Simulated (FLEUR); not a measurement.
# CuO (Cccm) in FLEUR: notebook, part 2 of 2

FLEUR MaX-R8.1 (later development tree).

**5. Band structure, r2SCAN**

Changes to inp.xml since step 4:

```diff
@@ -6,3 +6,3 @@
    <calculationSetup>
-      <cutoffs Kmax="5.1" Gmax="15.8" GmaxXC="15.8" numbands="0"/>
+      <cutoffs Kmax="5.05" Gmax="15.7" GmaxXC="15.7" numbands="0"/>
       <scfLoop itmax="80" minDistance="0.0001" maxIterBroyd="30" imix="Anderson" alpha="0.05" precondParam="0.0" spinf="2.0" sdNocoIR="T"/>
@@ -37,3 +37,3 @@
       <species name="Copper (Cu)" element="Cu" atomicNumber="29">
-         <mtSphere radius="1.92" gridPoints="641" logIncrement="0.019"/>
+         <mtSphere radius="1.94" gridPoints="641" logIncrement="0.019"/>
          <atomicCutoffs lmax="8" lnonsphr="8"/>
@@ -52,3 +52,3 @@
       <species name="Oxygen (O)" element="O" atomicNumber="8">
-         <mtSphere radius="1.47" gridPoints="489" logIncrement="0.022"/>
+         <mtSphere radius="1.48" gridPoints="489" logIncrement="0.022"/>
          <atomicCutoffs lmax="8" lnonsphr="8"/>
```

The input, crystal.txt:

```
CuO
&input cartesian=F /
1.9909680000  -2.1535500000  0.0000000000
1.9909680000  2.1535500000  0.0000000000
0.0000000000  0.0000000000  5.1559280000
1.8897261246
1.0 1.0 1.0

4
29 0.5000000000  0.0000000000  0.0000000000
29 0.0000000000  0.5000000000  0.5000000000
8 0.5000000000  0.5000000000  0.2500000000
8 0.5000000000  0.5000000000  0.7500000000

&kpt div1=9 div2=9 div3=5 gamma=T /
```

Changes to inp.xml (bands) since step 4:

```diff
@@ -6,3 +6,3 @@
    <calculationSetup>
-      <cutoffs Kmax="5.1" Gmax="15.8" GmaxXC="15.8" numbands="0"/>
+      <cutoffs Kmax="5.05" Gmax="15.7" GmaxXC="15.7" numbands="0"/>
       <scfLoop itmax="80" minDistance="0.0001" maxIterBroyd="30" imix="Anderson" alpha="0.05" precondParam="0.0" spinf="2.0" sdNocoIR="T"/>
@@ -37,3 +37,3 @@
       <species name="Copper (Cu)" element="Cu" atomicNumber="29">
-         <mtSphere radius="1.92" gridPoints="641" logIncrement="0.019"/>
+         <mtSphere radius="1.94" gridPoints="641" logIncrement="0.019"/>
          <atomicCutoffs lmax="8" lnonsphr="8"/>
@@ -52,3 +52,3 @@
       <species name="Oxygen (O)" element="O" atomicNumber="8">
-         <mtSphere radius="1.47" gridPoints="489" logIncrement="0.022"/>
+         <mtSphere radius="1.48" gridPoints="489" logIncrement="0.022"/>
          <atomicCutoffs lmax="8" lnonsphr="8"/>
```

Command:

```
> inpgen -f crystal.txt -profile fastHighL
> # inp.xml edited to the form shown
> fleur_MPI
> fleur_MPI   # second run, on inp.xml (bands)
```

Wall time 4.8 min (1 thread of Arm Neoverse V2, shared host); peak memory 0.1 GiB.

Results (log left out):

```yaml
Free_energy: -94176.2114 eV
Band_gap_along_the_path: none (metal or under the smearing width)
Valence_electrons_inside_the_program's_atomic_spheres: Cu 17.15; O 4.75 (radii Cu 1.94, O 1.48 bohr)
```

Levels at the corners of the path, in eV from the Fermi level:
```
point  band 22  band 23  band 24  band 25  band 26  band 27  band 28  band 29
    Γ    -2.52    -2.49    -2.12     0.59     0.79     1.66     6.53     7.71
    X    -2.55    -1.53    -1.40    -1.40     1.16     2.58     7.32     9.65
    S    -2.06    -1.72    -1.68     0.24     0.49     3.98     6.29     6.86
    R    -2.53    -2.18    -1.92    -0.16     0.68     4.61     6.29     8.62
    A    -2.09    -1.60    -1.60    -0.45    -0.45     4.35     4.35    10.69
    Z    -2.48    -1.73    -1.73     0.14     0.14     3.76     3.76    12.23
    Γ    -2.52    -2.49    -2.12     0.59     0.79     1.66     6.53     7.71
    Y    -2.54    -1.55    -1.38    -1.32     1.18     2.43     7.53     9.62
   X1    -2.55    -1.53    -1.40    -1.40     1.16     2.58     7.32     9.65
   A1    -2.09    -1.60    -1.60    -0.45    -0.45     4.35     4.35    10.69
    T    -2.07    -1.57    -1.57    -0.46    -0.46     4.30     4.30    10.68
    Y    -2.54    -1.55    -1.38    -1.32     1.18     2.43     7.53     9.62
    Z    -2.48    -1.73    -1.73     0.14     0.14     3.76     3.76    12.23
    T    -2.07    -1.57    -1.57    -0.46    -0.46     4.30     4.30    10.68
```

Core levels (eV from the Fermi level):
| atom | levels |
| --- | --- |
| 1 Cu | 1s1/2 -8847.3, 2s1/2 -1059.9, 2p1/2 -927.8, 2p3/2 -907.3 |
| 2 Cu | 1s1/2 -8847.3, 2s1/2 -1059.9, 2p1/2 -927.8, 2p3/2 -907.3 |
| 3 O | 1s1/2 -506.8 |
| 4 O | 1s1/2 -506.8 |

Caveat: the meta-GGA is that of a development version, with a GGA for the radial functions and cores and without core tails; the run has no spin polarisation; semilocal functionals often make such compounds metallic where correlation or magnetic order opens a gap, which also shifts bond lengths.

**6. Equation of state, r2SCAN, 10.39 Å³/atom (volume scaled by 0.94)**

Changes to inp.xml since step 5:

```diff
@@ -6,3 +6,3 @@
    <calculationSetup>
-      <cutoffs Kmax="5.05" Gmax="15.7" GmaxXC="15.7" numbands="0"/>
+      <cutoffs Kmax="5.21" Gmax="16.2" GmaxXC="16.2" numbands="0"/>
       <scfLoop itmax="80" minDistance="0.0001" maxIterBroyd="30" imix="Anderson" alpha="0.05" precondParam="0.0" spinf="2.0" sdNocoIR="T"/>
@@ -27,3 +27,3 @@
       <xi:include xmlns:xi="http://www.w3.org/2001/XInclude" href="sym.xml"> </xi:include>
-      <bulkLattice scale="1.0">
+      <bulkLattice scale="0.9795861087">
          <bravaisMatrix>
@@ -37,3 +37,3 @@
       <species name="Copper (Cu)" element="Cu" atomicNumber="29">
-         <mtSphere radius="1.94" gridPoints="641" logIncrement="0.019"/>
+         <mtSphere radius="1.88" gridPoints="641" logIncrement="0.019"/>
          <atomicCutoffs lmax="8" lnonsphr="8"/>
@@ -52,3 +52,3 @@
       <species name="Oxygen (O)" element="O" atomicNumber="8">
-         <mtSphere radius="1.48" gridPoints="489" logIncrement="0.022"/>
+         <mtSphere radius="1.44" gridPoints="489" logIncrement="0.022"/>
          <atomicCutoffs lmax="8" lnonsphr="8"/>
```

Potentials or basis: all-electron, FLAPW.

Command:

```
> inpgen -f crystal.txt -profile fastHighL
> # inp.xml edited to the form shown
> fleur_MPI
```

Run time: 4.8 min. Hardware: 1 thread of Arm Neoverse V2, shared host; peak memory 0.11 GiB.

Results (log left out):

```yaml
Free_energy: -94176.2071 eV
Band_gap_on_the_k_mesh: none (metal or under the smearing width)
Valence_electrons_inside_the_program's_atomic_spheres: Cu 17.04; O 4.65 (radii Cu 1.88, O 1.44 bohr)
```

Caveat: the meta-GGA is that of a development version, with a GGA for the radial functions and cores and without core tails; the run has no spin polarisation; semilocal functionals often make such compounds metallic where correlation or magnetic order opens a gap, which also shifts bond lengths.

**7. Equation of state, r2SCAN, 10.61 Å³/atom (volume scaled by 0.96)**

Changes to inp.xml since step 6:

```diff
@@ -27,3 +27,3 @@
       <xi:include xmlns:xi="http://www.w3.org/2001/XInclude" href="sym.xml"> </xi:include>
-      <bulkLattice scale="0.9795861087">
+      <bulkLattice scale="0.9864848297">
          <bravaisMatrix>
```

Command:

```
> inpgen -f crystal.txt -profile fastHighL
> # inp.xml edited to the form shown
> fleur_MPI
```

Run time: 4.7 min. Hardware: 1 thread of Arm Neoverse V2, shared host; peak memory 0.11 GiB.

The run converged. Its results:

* Free energy: -94176.2299 eV
* Band gap on the k mesh: none (metal or under the smearing width)
* Valence electrons inside the program's atomic spheres: Cu 17.03; O 4.64 (radii Cu 1.88, O 1.44 bohr)

Caveat: the meta-GGA is that of a development version, with a GGA for the radial functions and cores and without core tails; the run has no spin polarisation; semilocal functionals often make such compounds metallic where correlation or magnetic order opens a gap, which also shifts bond lengths.

**8. Equation of state, r2SCAN, 11.05 Å³/atom**

Changes to inp.xml since step 7:

```diff
@@ -27,3 +27,3 @@
       <xi:include xmlns:xi="http://www.w3.org/2001/XInclude" href="sym.xml"> </xi:include>
-      <bulkLattice scale="0.9864848297">
+      <bulkLattice scale="1.0000000000">
          <bravaisMatrix>
```

Command:

```
> inpgen -f crystal.txt -profile fastHighL
> # inp.xml edited to the form shown
> fleur_MPI
```

Wall time 5.3 min (1 thread of Arm Neoverse V2, shared host); peak memory 0.11 GiB.

Results (log left out):

```yaml
Free_energy: -94176.2126 eV
Band_gap_on_the_k_mesh: none (metal or under the smearing width)
Valence_electrons_inside_the_program's_atomic_spheres: Cu 17.01; O 4.61 (radii Cu 1.88, O 1.44 bohr)
```

Caveat: the meta-GGA is that of a development version, with a GGA for the radial functions and cores and without core tails; the run has no spin polarisation; semilocal functionals often make such compounds metallic where correlation or magnetic order opens a gap, which also shifts bond lengths.

**9. Equation of state, r2SCAN, 11.50 Å³/atom (volume scaled by 1.04)**

Changes to inp.xml since step 8:

```diff
@@ -27,3 +27,3 @@
       <xi:include xmlns:xi="http://www.w3.org/2001/XInclude" href="sym.xml"> </xi:include>
-      <bulkLattice scale="1.0000000000">
+      <bulkLattice scale="1.0131594038">
          <bravaisMatrix>
```

Potentials or basis: all-electron, FLAPW.

Command:

```
> inpgen -f crystal.txt -profile fastHighL
> # inp.xml edited to the form shown
> fleur_MPI
```

Run time: 5.7 min. Hardware: 1 thread of Arm Neoverse V2, shared host; peak memory 0.11 GiB.

It converged, with:

```yaml
Free_energy: -94176.1266 eV
Band_gap_on_the_k_mesh: none (metal or under the smearing width)
Valence_electrons_inside_the_program's_atomic_spheres: Cu 16.99; O 4.59 (radii Cu 1.88, O 1.44 bohr)
```

Caveat: the meta-GGA is that of a development version, with a GGA for the radial functions and cores and without core tails; the run has no spin polarisation; semilocal functionals often make such compounds metallic where correlation or magnetic order opens a gap, which also shifts bond lengths.

**10. Equation of state, r2SCAN, 11.72 Å³/atom (volume scaled by 1.06)**

Changes to inp.xml since step 9:

```diff
@@ -27,3 +27,3 @@
       <xi:include xmlns:xi="http://www.w3.org/2001/XInclude" href="sym.xml"> </xi:include>
-      <bulkLattice scale="1.0131594038">
+      <bulkLattice scale="1.0196128224">
          <bravaisMatrix>
```

Command:

```
> inpgen -f crystal.txt -profile fastHighL
> # inp.xml edited to the form shown
> fleur_MPI
```

It took 5.8 min on 1 thread of Arm Neoverse V2, shared host; peak memory 0.12 GiB.

The run converged. Its results:

```yaml
Free_energy: -94176.0635 eV
Band_gap_on_the_k_mesh: none (metal or under the smearing width)
Valence_electrons_inside_the_program's_atomic_spheres: Cu 16.98; O 4.58 (radii Cu 1.88, O 1.44 bohr)
```

Caveat: the meta-GGA is that of a development version, with a GGA for the radial functions and cores and without core tails; the run has no spin polarisation; semilocal functionals often make such compounds metallic where correlation or magnetic order opens a gap, which also shifts bond lengths.

**11. Equation of state, r2SCAN**

Potentials or basis: all-electron, FLAPW.

This step only gathers the single runs of the series.

What came out:

```
Equilibrium volume                        : 10.73 Å³/atom
Bulk modulus at fixed shape and positions : 180 GPa
```

Energy against volume, from the lowest point:
| volume (Å³/atom) | energy (meV/atom) |
| --- | --- |
| 10.390 | 5.68 |
| 10.611 | 0.00 |
| 11.053 | 4.33 |
| 11.496 | 25.80 |
| 11.717 | 41.59 |

Caveat: the meta-GGA is that of a development version, with a GGA for the radial functions and cores and without core tails; the cell was scaled at fixed shape and fractional positions, which overstates the stiffness of a crystal with free parameters, most of all of layers and chains; the run has no spin polarisation.
